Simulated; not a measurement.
AlNi2: equilibrium cell

Method: plane-wave DFT with PAW (420 eV, 500 eV for r²SCAN). Each run relaxes cell and atoms to zero pressure from this start:

```yaml
crystal:
  lattice:
    - [3.97400, 0.00000, 0.00000]
    - [-1.98700, 3.44159, 0.00000]
    - [0.00000, 0.00000, 4.90426]
  atoms:
    - { symbol: Al, position: [0.33333, 0.66667, 0.18987] }
    - { symbol: Al, position: [0.66667, 0.33333, 0.81013] }
    - { symbol: Ni, position: [0.33333, 0.66667, 0.68511] }
    - { symbol: Ni, position: [0.66667, 0.33333, 0.31489] }
    - { symbol: Ni, position: [0.00000, 0.00000, 0.50000] }
    - { symbol: Ni, position: [0.00000, 0.00000, 0.00000] }
```

The Γ-centred k-mesh is 12×12×8 and the occupation rule is Gaussian smearing, 0.1 eV. The spin treatment is unpolarised.

Lengths are those of the conventional cell, space group P-3m1.

Q: Order by relaxed volume, smallest first.
A. PBEsol
B. PBE
C. LDA
D. r2SCAN

A: C (10.83 Å³/atom), A (11.19 Å³/atom), D (11.22 Å³/atom), B (11.62 Å³/atom).

| functional | a (Å) | c (Å) | volume (Å³/atom) | gap on mesh (eV) |
| --- | --- | --- | --- | --- |
| LDA | 3.932 | 4.854 | 10.83 | metal |
| PBEsol | 3.975 | 4.906 | 11.19 | metal |
| PBE | 4.024 | 4.971 | 11.62 | metal |
| r2SCAN | 3.979 | 4.909 | 11.22 | metal |

Cost: 4 runs of about 4.9 core-minutes in all, on Intel Xeon 6975P-C (Granite Rapids) (shared hosts).